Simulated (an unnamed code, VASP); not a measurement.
Two plane-wave programs on NiH

```
CELL_PARAMETERS angstrom
0.00000 1.87473 1.87473
1.87473 0.00000 1.87473
1.87473 1.87473 0.00000
ATOMIC_POSITIONS crystal
Ni 0.00000 0.00000 0.00000
H 0.50000 0.50000 0.50000
```

Change from the starting cell: volume scaled by 1.06.

Alike in both runs: task single point; functional PBE; k mesh 12 × 12 × 12; occupations fermi-dirac, width 0.05 eV; collinear spin, ferromagnetic start.

|  | VASP | unnamed code |
| --- | --- | --- |
| version | VASP 6.6.1 | unnamed code |
| potentials or method | VASP PAW PBE potentials, release 64 (Ni, H) | unnamed-code PAW |
| plane-wave cutoff (eV) | 520 | 420 |
| valence electrons in the cell | 11 | 19 |

```tsv
	VASP	unnamed code	unnamed code less VASP
gap on the k mesh at the Fermi level (eV)	none	none	-
pressure (GPa)	-4.1	-4.1	0.00
net moment per atom (μB)	0.00	0.00	0.000
```

A gap of «none» marks a metal or a gap that the smearing closes. The two sets of potentials don't hold the same shells in valence.

Caveats: the starting moments weren't kept (unnamed code).

Run times:

- unnamed code: 3.2 s of wall time on 1 thread of an Intel Xeon at 2.3 GHz, started by `dft run input.yaml --threads 1 --pin off --max-ram 3584MiB --backend cpu --events-out ev --progress --plain --runs-dir out`.

Each run was timed once on a shared host, so it is rough. A time includes anything else that the run computed. The unnamed code was a development build.
